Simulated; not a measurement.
# LuH3: field gradients at two levels of theory

Cell: a Materials Project structure (computed, not necessarily an observed phase).

Space group P-3c1 (No. 165); a = 6.0948, c = 6.3777 Å, γ = 120.00°.

```csv
site,Wyckoff,site symmetry,x,y,z
Lu,6f,.2.,0.6624,0.0000,0.2500
H7,12g,1,0.3200,0.9663,0.4105
H19,2a,32.,0.0000,0.0000,0.2500
H21,4d,3..,0.6667,0.3333,0.3115
```

One atom of each set is listed.

First run. Method: Kohn–Sham DFT, PBE, plane waves and PAW, scalar-relativistic, 420 eV cutoff, Γ-centred 5×5×5 k-points, Fermi–Dirac smearing 0.02 eV.

```json
{"site": "Lu", "V_zz (10²¹ V/m²)": "9.03", "η": "0.23"}
{"site": "H7", "V_zz (10²¹ V/m²)": "-0.26", "η": "0.85"}
{"site": "H19", "V_zz (10²¹ V/m²)": "-0.68", "η": "0.00"}
{"site": "H21", "V_zz (10²¹ V/m²)": "-0.64", "η": "0.00"}
```

Second run. The same atoms and settings, except that spin–orbit coupling is included (fully relativistic PAW files).

Question: Given the first result, estimate the second.

Answer: 

```csv
site,V_zz,η,change of V_zz
Lu,9.14,0.23,+0.11
H7,-0.26,0.85,0.00
H19,-0.68,0.00,0.00
H21,-0.64,0.00,0.00
```

The largest change of V_zz is on Lu, from 9.03 to 9.14. In per cent, |V_zz| changes by +1 on Lu, 0 on H (all sites that start above 0.5).

With a gap of 0.2 eV on this mesh, small gradients can still move by 0.1 × 10²¹ V/m² or more as the k-mesh gets denser.

Time and hardware: of two timed runs behind this (inputs of 24 atoms), the shorter needed 59 s of wall time and the longer 9 min, on one thread of Arm Neoverse V1. Launch command: `dft run input.yaml --threads 1 --pin off --max-ram 2560MiB --backend cpu --events-out ev --progress --plain --runs-dir out`. The hosts were shared, so the times are rough. The program was a development build.
